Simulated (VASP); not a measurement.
# Settings for BeTe: self-consistent run

BeTe, Imm2 (no. 44), 2 atoms in the cell. PBE, spin-orbit coupling; PAW potentials Te, Be (PBE set). VASP 6.6.1. The cell is changed on purpose: last atom moved by 0.08 Å along z, cell strained by -1.0% along z.

Wanted: stress within 0.2 GPa.

What the run is for: stress.

POSCAR:
```
BeTe
1.0
    0.0000000000      2.7700000000      2.7423000000
    2.7700000000      0.0000000000      2.7423000000
    2.7700000000      2.7700000000      0.0000000000
Te Be
1 1
Direct
    0.7500000000      0.7500000000      0.7500000000
    0.0144404300      0.0144404300     -0.0144404300
```

The series start from Plane-wave cutoff (eV): 320; k-point mesh: 7 × 7 × 7; Precision mode (PREC): Accurate; Aspherical gradient terms in the spheres (LASPH): yes; Placing of the Fermi level (EFERMI): EFERMI=MIDGAP. Each series keeps the choices made before it, and each single choice may use up half of a tolerance.

## Plane-wave cutoff (eV)

| Plane-wave cutoff (eV) | Stress, largest deviation (GPa) | SCF iterations |
|---|---|---|
| 250 | 0.04 | 14 |
| 290 | 0.01 | 14 |
| 320 | 0.01 | 14 |
| 380 | 0.01 | 14 |
| 450 | 0.00 | 14 |
| 560 (reference) | 0.00 | 14 |

Chosen: 250, the loosest value from which every tighter one stays within half of the tolerance.

## k-point mesh

| k-point mesh | Stress, largest deviation (GPa) | SCF iterations |
|---|---|---|
| 2 × 2 × 2 | 8.71 | 12 |
| 3 × 3 × 3 | 1.93 | 13 |
| 4 × 4 × 4 | 0.55 | 13 |
| 5 × 5 × 5 | 0.17 | 14 |
| 6 × 6 × 6 | 0.06 | 14 |
| 7 × 7 × 7 | 0.02 | 14 |
| 9 × 9 × 9 | 0.00 | 14 |
| 11 × 11 × 11 (reference) | 0.00 | 14 |

Chosen: 6 × 6 × 6.

## Precision mode (PREC)

| Precision mode (PREC) | Stress, largest deviation (GPa) | SCF iterations | Time (s) |
|---|---|---|---|
| SingleN | 0.02 | 14 | 11 |
| Normal | 0.00 | 14 | 11 |
| Accurate (reference) | 0.00 | 14 | 23 |

Chosen: SingleN.

## Aspherical gradient terms in the spheres (LASPH)

| Aspherical gradient terms in the spheres (LASPH) | Stress, largest deviation (GPa) | SCF iterations | Time (s) |
|---|---|---|---|
| yes | 0.00 | 14 | 11 |
| no | 0.02 | 14 | 11 |

Chosen: yes; no other choice that stays within half of the tolerance saves 30 % of the time.

## Placing of the Fermi level (EFERMI)

| Placing of the Fermi level (EFERMI) | Stress, largest deviation (GPa) | SCF iterations |
|---|---|---|
| EFERMI=MIDGAP | 0.00 | 14 |
| EFERMI=LEGACY | 0.00 | 14 |

Chosen: EFERMI=MIDGAP.

## All choices together

| Input | Stress, largest deviation (GPa) |
|---|---|
| the program's defaults (naive) | 0.50 |
| chosen settings | 0.04 |
| reference settings throughout | 0.00 |

The tolerance is met.

Values of the reference run: Stress: 5.29, -1.969, 0, -1.969, 5.29, 0, 0, 0, 5.69 GPa.

## The input

INCAR:
```
GGA      = PE             # functional
LSORBIT  = True           # spin-orbit coupling
MAGMOM   = 0 0 0 0 0 0    # initial moments
LORBIT   = 11             # projections on sites
ISMEAR   = 0              # smearing method
SIGMA    = 0.03           # smearing width, eV
LWAVE    = False          # write WAVECAR
LCHARG   = False          # write CHGCAR
ISIF     = 2              # what is computed and relaxed
PREC     = SingleN        # precision mode
LASPH    = True           # aspherical terms in the spheres
LREAL    = False          # projectors in reciprocal space
ALGO     = Normal         # electronic algorithm
EDIFF    = 1E-6           # SCF threshold, eV
NELM     = 200            # most SCF steps
GGA_COMPAT= False        
ENCUT    = 250            # plane-wave cutoff, eV
EFERMI   = MIDGAP        
```

KPOINTS:
```
Automatic mesh
0
Gamma
  6 6 6
  0 0 0
```

Commands:
```
cat potpaw_PBE.64/Te/POTCAR potpaw_PBE.64/Be/POTCAR > POTCAR
mpirun -np 1 vasp_ncl > vasp.out
```

The chosen input took VASP 6.6.1 11 s on 1 core (AMD EPYC 9R45 (Zen 5)), a shared host.

## An input that fails: smearing far too wide

It runs to its end, but against the unchanged starting input it is off by 0.96 GPa in the stress.

Changes against the starting input:
```
- ISMEAR = 0
- SIGMA = 0.03
- NELM = 200
+ ISMEAR = 1
+ SIGMA = 2.0
+ NELM = 94
```
